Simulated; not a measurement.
# Notes on Rb2TiCl6

```
CELL_PARAMETERS angstrom
0.00000 4.96186 4.96186
4.96186 0.00000 4.96186
4.96186 4.96186 0.00000
ATOMIC_POSITIONS crystal
Ti 0.00000 0.00000 0.00000
Rb 0.25000 0.25000 0.25000
Rb 0.75000 0.75000 0.75000
Cl 0.76500 0.23500 0.23500
Cl 0.23500 0.76500 0.23500
Cl 0.23500 0.76500 0.76500
Cl 0.76500 0.23500 0.76500
Cl 0.23500 0.23500 0.76500
Cl 0.76500 0.76500 0.23500
```

The numbers come from plane-wave PAW DFT: PBE, collinear spin, 420 eV, 4×4×4 Γ-centred k points, fermi-dirac occupations (width 0.1 eV). Nothing was relaxed.

The state carries no moments; the state need not be the lowest.

- Band edges: Within 0.7 eV of the edges, the states project mainly on Cl p (99 %) below the gap and on Ti d (80 %) and Cl p (18 %) above it.
- Charges: Bader charges in e: Rb +0.87, Ti +2.01, Cl -0.63. In the mean Ti gives up most and Cl takes most.
- Stress: The pressure is 2.1 GPa (compression positive), so with the atoms held at these fractions the cell would first expand.
- Electronic structure: The gap is 2.19 eV, indirect or between spins (the least direct gap found is 2.21 eV). A semilocal functional usually gives too small a gap.

Origin: a database entry at a rescaled volume. Caveats: the input typed no starting moments.

Timing: the run behind this (9 atoms in its input) took 38 s on 2 threads of Arm Neoverse V1, with a peak memory of 1 GiB. Launch command: `dft run input.yaml --threads 2 --pin off --max-ram 5120MiB --backend cpu --events-out ev --progress --plain --runs-dir out`. The host was shared, so the time is rough. The program was a development build.
